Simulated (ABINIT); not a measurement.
# HgS (F-43m) in ABINIT: settings compared, part 2 of 2

ABINIT 10.8.3 (patched build). Earlier steps stand in the parts before.

### 4 Band structure, SCAN

Contents of run.abi:

```
# Datasets: ground state, then fixed potential
ndtset 2

# Pseudopotentials
pp_dirpath "./"
pseudos "Hg.GGA_PBE-JTH.xml, S.GGA_PBE-JTH.xml"

# Structure
acell 3*1.0
rprim
     0.0000000000     5.5290551817     5.5290551817
     5.5290551817     0.0000000000     5.5290551817
     5.5290551817     5.5290551817     0.0000000000
ntypat 2
znucl 80 16
natom 2
typat 1 2
xred
     0.0000000000     0.0000000000     0.0000000000
     0.7500000000     0.7500000000     0.7500000000

# Plane-wave basis
ecut 24.0
pawecutdg 46.0

# Exchange and correlation
ixc -263267
usekden 1
pawxcdev 0

# Bands and occupations
occopt 3
tsmear 0.05 eV

# SCF cycle
nstep 100

# Output
iomode 3
prtwf 0
prteig 0
prtebands 0
enunit 1
prtden1 1
prtkden1 1

# Dataset 1
kptopt1 1
ngkpt1 8 8 8
nshiftk1 1
shiftk1 0.0 0.0 0.0
nband1 13
tolvrs1 1.0e-7

# Dataset 2: bands along G-X-W-K-G-L-U-W-L-K
iscf2 -2
getden2 1
getkden2 1
nband2 19
nbdbuf2 4
tolwfr2 1.0e-11
kptopt2 -9
ndivsm2 5
prteig2 1
kptbounds2
     0.0000000000     0.0000000000     0.0000000000
     0.5000000000     0.0000000000     0.5000000000
     0.5000000000     0.2500000000     0.7500000000
     0.3750000000     0.3750000000     0.7500000000
     0.0000000000     0.0000000000     0.0000000000
     0.5000000000     0.5000000000     0.5000000000
     0.6250000000     0.2500000000     0.6250000000
     0.5000000000     0.2500000000     0.7500000000
     0.5000000000     0.5000000000     0.5000000000
     0.3750000000     0.3750000000     0.7500000000
```

Potentials or basis: JTH PAW PBE v2.0.

Command:

```bash
$ abinit run.abi > log 2>&1
```

run.abo:

```text
.Version 10.8.3 of ABINIT
 DATASET    1 : space group F-4 3 m (#216); Bravais cF (face-center cubic)
================================================================================
 Values of the parameters that define the memory need for DATASET  1.
     intxc =       0    ionmov =       0      iscf =      17    lmnmax =      18
     lnmax =       6     mgfft =      36  mpssoang =       3    mqgrid =    3001
     natom =       2  nloc_mem =       2    nspden =       1   nspinor =       1
    nsppol =       1      nsym =      24    n1xccc =       1    ntypat =       2
    occopt =       3   xclevel =       2
       mpw =        1924          nfft =       46656          nkpt =          29
 PAW method is used; the additional fine FFT grid is defined by:
   mgfftf=        48    nfftf =    110592
================================================================================
================================================================================

 DATASET    2 : space group F-4 3 m (#216); Bravais cF (face-center cubic)
================================================================================
 Values of the parameters that define the memory need for DATASET  2.
     intxc =       0    ionmov =       0      iscf =      -2    lmnmax =      18
     lnmax =       6     mgfft =      36  mpssoang =       3    mqgrid =    3001
     natom =       2  nloc_mem =       2    nspden =       1   nspinor =       1
    nsppol =       1      nsym =      24    n1xccc =       1    ntypat =       2
    occopt =       3   xclevel =       2
       mpw =        1924          nfft =       46656          nkpt =          87
 PAW method is used; the additional fine FFT grid is defined by:
   mgfftf=        48    nfftf =    110592
[... 1406 lines left out ...]
  17.73343   18.77334   19.26410
 kpt#  85, nband= 19, wtk=  1.00000, kpt=  0.4028  0.4028  0.6944 (reduced coord)
 -10.23124   -4.05418   -3.85957   -3.50119   -3.27904   -2.84891   -2.24983    0.13360
   1.25747    6.41349    8.36655   10.99904   11.48543   13.02253   15.09536   17.02287
  18.23118   18.62705   19.19337
 kpt#  86, nband= 19, wtk=  1.00000, kpt=  0.3889  0.3889  0.7222 (reduced coord)
 -10.21149   -4.05299   -3.81652   -3.53037   -3.27155   -2.77783   -2.26762    0.01721
   1.12858    6.49103    8.17659   11.28326   11.75871   12.72553   15.14709   17.22008
  18.36356   18.49833   19.36699
 kpt#  87, nband= 19, wtk=  1.00000, kpt=  0.3750  0.3750  0.7500 (reduced coord)
 -10.19972   -4.05849   -3.78490   -3.56481   -3.25917   -2.71140   -2.30386    0.00679
   1.02134    6.51298    7.99168   11.48298   11.98915   12.62491   15.26859   17.17630
  18.03187   18.62841   19.58260

== END DATASET(S) ==============================================================
================================================================================

 -outvars: echo values of variables after computation  --------
            acell      1.0000000000E+00  1.0000000000E+00  1.0000000000E+00 Bohr
           etotal1    -1.2049919640E+00
            fcart1     3.8959932714E-28  3.8959932714E-28 -1.1687979814E-27
                      -3.8959932714E-28 -3.8959932714E-28  1.1687979814E-27
            rprim      0.0000000000E+00  5.5290551817E+00  5.5290551817E+00
                       5.5290551817E+00  0.0000000000E+00  5.5290551817E+00
                       5.5290551817E+00  5.5290551817E+00  0.0000000000E+00
           strten1    -5.3598738012E-05 -5.3598738012E-05 -5.3598738012E-05
                       0.0000000000E+00  0.0000000000E+00  0.0000000000E+00
           xangst      0.0000000000E+00  0.0000000000E+00  0.0000000000E+00
                       4.3887749970E+00  4.3887749970E+00  4.3887749970E+00
             xred      0.0000000000E+00  0.0000000000E+00  0.0000000000E+00
                       7.5000000000E-01  7.5000000000E-01  7.5000000000E-01
 Calculation completed.
```

Hardware: 1 thread of Intel Xeon Platinum 8375C at 2.90GHz (Ice Lake), shared host.

What came out:

| Quantity | Value |
| --- | --- |
| Free energy | -32.7895 eV |
| Pressure | 1.6 GPa |
| Band gap on the k mesh | none (metal or under the smearing width) |
| Valence electrons inside the program's atomic spheres | Hg 9.99; S 3.53 |

Levels at the corners of the path, in eV from the Fermi level:
```tsv
point	band 7	band 8	band 9	band 10	band 11	band 12
Γ	-0.41	-0.05	-0.05	-0.05	6.27	6.27
X	-5.09	-2.49	-2.49	3.33	3.63	8.85
W	-5.41	-2.99	-2.47	3.97	5.55	7.12
K	-5.35	-3.04	-2.03	3.46	4.94	8.43
Γ	-0.41	-0.05	-0.05	-0.05	6.27	6.27
L	-5.79	-1.08	-1.08	1.69	7.05	7.05
U	-5.35	-3.04	-2.03	3.46	4.94	8.43
W	-5.41	-2.99	-2.47	3.97	5.55	7.12
L	-5.79	-1.08	-1.08	1.69	7.05	7.05
K	-5.35	-3.04	-2.03	3.46	4.94	8.43
```

Caveat: totals of a meta-GGA on PAW files have another zero than those of a GGA; the PAW data sets were made with another functional, which shifts forces and pressure a little; spin-orbit coupling is left out, which moves the levels of the heavy elements.

### 5 Summary

```csv
level,gap on the mesh (eV),pressure (GPa)
AM05,none,1.5
r2SCAN,none,2.8
SCAN,none,1.6
```

Alike in all rows: task band structure; potentials or basis JTH PAW PBE v2.0; no spin polarisation; cell as given; k mesh 8 × 8 × 8; cutoff (eV) 653; smearing fermi-dirac 0.05 eV.

Every run on the cell as given and a fine mesh finds a metal. The pressure there spans 1.5 GPa (AM05) to 2.8 GPa (r2SCAN); a positive pressure means that this level wants a larger cell, a negative one a smaller.

Caveats: the PAW data sets were made with another functional, which shifts forces and pressure a little; spin-orbit coupling is left out, which moves the levels of the heavy elements; totals of a meta-GGA on PAW files have another zero than those of a GGA (some runs).

Absolute energies hang on the potentials; compare differences alone.
